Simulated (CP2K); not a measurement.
HfH2:

```
Hf H
1.0
     3.28676    0.00000    0.00000
    -0.39360    3.26311    0.00000
    -1.44658   -1.63156    2.45932
Hf H
1 2
Direct
  0.00000 0.00000 0.00000
  0.25000 0.75000 0.50000
  0.75000 0.25000 0.50000
```

| Property | Result |
| --- | --- |
| Program | CP2K 2026.2 |
| Task | single point |
| Functional | PBE |
| Potentials or basis | POTENTIAL_UZH Hf GTH-PBE-q12, H GTH-PBE-q1; TZVP-MOLOPT-PBE-GTH basis |
| Density cutoff | 7483 eV |
| k mesh | 11 × 11 × 11 |
| Occupations | fermi-dirac, width 0.05 eV |
| Spin | no spin polarisation |

On this cell: pressure -1.7 GPa; largest force under 0.003 eV/Å; band gap on the k mesh none (metal or under the smearing width).

The same run follows on a disturbed copy (atoms moved at random, drawn with an rms of 0.05 Å):

```
Hf H
1.0
     3.28676    0.00000    0.00000
    -0.39360    3.26311    0.00000
    -1.44658   -1.63156    2.45932
Hf H
1 2
Direct
  0.98885 0.99841 0.99184
  0.26269 0.74620 0.49430
  0.73926 0.23393 0.47359
```

Q: What does the disturbed cell give?

A: The energy (extrapolated to zero smearing) moves by +6.9 meV/atom; pressure -1.4 GPa; largest force 0.492 eV/Å; band gap on the k mesh none (metal or under the smearing width).

Forces in eV/Å, atoms in the order of the input:
```
Hf   0.475 -0.060 -0.114
H   -0.359  0.003 -0.107
H   -0.113  0.057  0.219
```

Stress tensor (GPa, compression positive):
```
 0.10  0.06  0.91
 0.06 -3.04  0.07
 0.91  0.07 -1.28
```

Caveats: the basis of atomic orbitals isn't converged, which shifts pressures, moduli and gaps.

Cost: of two timed runs behind this (PBE single point; inputs of 3 atoms), the shorter took 1.8 min of wall time and the longer 2.6 min, on one thread of Arm Neoverse V2. Launch command: `OMP_NUM_THREADS=1 cp2k.psmp -i hfh2_scf.inp -o hfh2_scf.out`. The hosts were shared with other jobs, which can slow a run.
